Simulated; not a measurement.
ZnH2O2: field gradients at two levels of theory

Cell: a Materials Project structure (computed, not necessarily an observed phase).

```cif
data_ZnH2O2
_symmetry_space_group_name_H-M 'P2_12_12_1'
_symmetry_Int_Tables_number 19
_cell_length_a 5.4377
_cell_length_b 5.9578
_cell_length_c 6.3383
_cell_angle_alpha 90.000
_cell_angle_beta 90.000
_cell_angle_gamma 90.000
loop_
_atom_site_label
_atom_site_type_symbol
_atom_site_symmetry_multiplicity
_atom_site_Wyckoff_symbol
_atom_site_fract_x
_atom_site_fract_y
_atom_site_fract_z
Zn Zn 4 a 0.8840 0.5490 0.2124
H5 H 4 a 0.3346 0.4010 0.2797
H9 H 4 a 0.8166 0.7755 0.8979
O13 O 4 a 0.1831 0.3652 0.1990
O17 O 4 a 0.8521 0.6145 0.8968
```

One atom of each set is listed.

First run. All values are calculated (DFT, PBE, plane waves and PAW, scalar-relativistic, 420 eV cutoff, Γ-centred 4×4×4 k-points, Fermi–Dirac smearing 0.02 eV), not measured.

| site | V_zz (10²¹ V/m²) | η |
| --- | --- | --- |
| Zn | 7.83 | 0.14 |
| H5 | 3.26 | 0.07 |
| H9 | 3.97 | 0.04 |
| O13 | 9.53 | 0.95 |
| O17 | 10.40 | 0.66 |

Second run. The same atoms and settings, except that the functional is r2SCAN and the cutoff is 500 eV.

Q: Given the first result, estimate the second.

A: 

```json
{"site": "Zn", "V_zz": "7.86", "η": "0.15", "change of V_zz": "+0.03"}
{"site": "H5", "V_zz": "3.18", "η": "0.07", "change of V_zz": "-0.08"}
{"site": "H9", "V_zz": "3.89", "η": "0.04", "change of V_zz": "-0.08"}
{"site": "O13", "V_zz": "9.95", "η": "0.86", "change of V_zz": "+0.42"}
{"site": "O17", "V_zz": "10.99", "η": "0.60", "change of V_zz": "+0.59"}
```

The largest change of V_zz is on O17, from 10.40 to 10.99. In per cent, |V_zz| changes by 0 on Zn, -3 to -2 on H, +4 to +6 on O (all sites that start above 0.5).

For the second run: At this cell the principal stresses reach 6 GPa in size with r2SCAN, which can matter for small gradients. The largest force is 0.6 eV/Å, so the atoms aren't at the calculated equilibrium and relaxing them would move these values. With these PAW files V_zz is typically within 2 to 3 % of all-electron values, but misses above 10 % occur on Zn.

Of two timed runs behind this (inputs of 20 atoms), the shorter took 59 s of wall time and the longer 1.7 min, on one thread of Arm Neoverse V1. Launch command: `dft run input.yaml --threads 1 --pin off --max-ram 2560MiB --backend cpu --events-out ev --progress --plain --runs-dir out`. The hosts were shared with other jobs. The program was a development build.
